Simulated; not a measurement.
# TaRu: moving Ru off its site

TaRu, P4/mmm, a = 3.053 Å, c = 3.389 Å (as given, not relaxed at this level: -1.3 GPa). The structure is a COD entry; whether it is the stable form wasn't checked. The program: r2SCAN, PAW, 500 eV, Γ-centred 16×16×14 mesh on 2 atoms, Gaussian smearing 0.15 eV; no spin polarisation.

```
Ta Ru
1.0
     3.05300    0.00000    0.00000
     0.00000    3.05300    0.00000
     0.00000    0.00000    3.38900
Ta Ru
1 1
Direct
  0.50000 0.50000 0.50000
  0.00000 0.00000 0.00000
```

Atom 2 (Ru) moves by x along the unit vector (0.577, 0.577, 0.577), with its periodic images; all else is held. y is the free energy of the cell over the start, F the force along the path summed over the moved atoms. Symmetry makes y even in x.

```tsv
x (Å)	y (meV)	F (eV/Å)
-0.1000	?	?
-0.0500	6.62	0.27
0.0000	0.00	0.00
0.0250	1.65	-0.13
0.0750	14.94	-0.40
0.0875	20.38	-0.47
```

Task: Fit y = c2 x² + c4 x⁴ to the energies of the other rows, give the force constant, and predict energy and force of the missing row.

Result: Least squares on the rows shown. y = 2640.5 x² + 2784.8 x⁴. The force constant is 2 c2 = 5.28 eV/Å² (for all images moving together, not for a lone atom). The force −dy/dx at the missing row is 0.54 eV/Å (computed 0.54). At x = -0.1000 the fit asked for gives 26.68 meV. The run gave 26.70 meV, so the fit is 0.02 meV too low, a small miss on the scale of the series.

Spin–orbit coupling is left out, which can shift energies with elements as heavy as these.

Time and hardware: 5 of the runs behind this (r2SCAN single point; inputs of 2 atoms) took 3.2 to 4.2 min of wall time each (median 3.4 min), on one thread of Intel Xeon at 2.5 GHz (Skylake/Cascade Lake). Launch command: `dft run input.yaml --threads 1 --pin off --max-ram 2560MiB --backend cpu --events-out ev --progress --plain --runs-dir out`. The hosts were shared with other jobs. The program was a development build.
